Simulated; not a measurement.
## ZrGa$_{3}$ (I4/mmm)

Method: DFT PBE, scalar-relativistic, plane waves, PAW.

Plane waves to 420 eV, a k mesh through Γ of 14×14×14 on the computed 4-atom cell and Gaussian smearing (0.10 eV); no spin polarisation.

The structure is relaxed at this level of theory with its symmetry kept. Whether it is the stable form of this composition wasn't checked.

```cif
data_structure
_symmetry_space_group_name_H-M 'I4/mmm'
_symmetry_Int_Tables_number 139
_cell_length_a 3.9168
_cell_length_b 3.9168
_cell_length_c 9.1801
_cell_angle_alpha 90.000
_cell_angle_beta 90.000
_cell_angle_gamma 90.000
_cell_volume 140.83
loop_
_atom_site_label
_atom_site_type_symbol
_atom_site_symmetry_multiplicity
_atom_site_Wyckoff_symbol
_atom_site_fract_x
_atom_site_fract_y
_atom_site_fract_z
_atom_site_occupancy
Zr1 Zr 2 a 0.00000 0.00000 0.00000 1
Ga1 Ga 2 b 0.50000 0.50000 0.00000 1
Ga2 Ga 4 d 0.00000 0.50000 0.25000 1
```

| Property | Result |
| --- | --- |
| Space group | I4/mmm (No. 139) |
| Volume per atom | 17.60 Å³ |
| Formation energy from the elements' standard states (uncorrected) | -0.481 eV/atom |
| Kohn–Sham band gap | none (metal) |
| Density of states at the Fermi level | 1.17 states/eV per cell |
| Löwdin character within 0.5 eV of the Fermi level | Zr 4d 58 %, Ga 4p 35 % |
| Bulk modulus | 97 GPa |
| Its pressure derivative | 4.6 |
| Bader charges (e) | Zr (1 in the cell) 1.15, Ga (1 in the cell) -0.46, Ga (2 in the cell) -0.34 |

Time and hardware: 11 of the runs behind this (inputs of 2 to 4 atoms) took 11 s to 2.9 min of wall time each (median 92 s), on one thread of Arm Neoverse V2 (where recorded). For example: PBE fixed-volume relaxation (7 runs), 84 s to 1.8 min each; PBE single point, 1.8 min; PBE cell relaxation, 2.9 min. The times give a sense of scale, and aren't a controlled comparison. Some hosts were shared, and the program was a development build.
